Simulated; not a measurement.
The system is ScF3.

```xyz
4
Lattice="4.0125 0.0000 0.0000 0.0000 4.0125 0.0000 0.0000 0.0000 4.0125" Properties=species:S:1:pos:R:3 pbc="T T T"
Sc    0.0000    0.0000    0.0000
F     0.0000    0.0000    2.0062
F     0.0000    2.0062    0.0000
F     2.0062    0.0000    0.0000
```

Base run:

- Program: an electronic-structure code
- Functional: PBEsol
- Potentials or basis: built-in PAW
- Cutoff: 420 eV
- Density cutoff: 1680 eV
- k mesh: 7 × 7 × 7
- Occupations: fermi-dirac, width 0.05 eV
- Spin: no spin polarisation
- Hubbard terms: Sc d U = 5 eV

Its results: band gap on the k mesh 7.56 eV, indirect (least direct gap 8.10 eV); pressure 4.6 GPa.

The run is repeated on the same cell with these changes: hubbard terms from Sc d U = 5 eV to Sc d U = 2 eV. What comes out?

Band gap on the k mesh 6.78 eV, indirect (least direct gap 7.30 eV); pressure 2.1 GPa.

Caveats: the PAW data sets come from PBE, with cores solved anew for the run's functional, which leaves a small shift of forces and pressure.

A k mesh can miss the band edges.

Not every run made on this cell is shown here.

Timing: of two timed runs behind this (PBEsol+U band structure; inputs of 4 atoms), the shorter took 6 s of wall time and the longer 6.4 s, on one thread of Intel Xeon at 2.3 GHz. The hosts were shared, so the times are rough. The program was a development build.
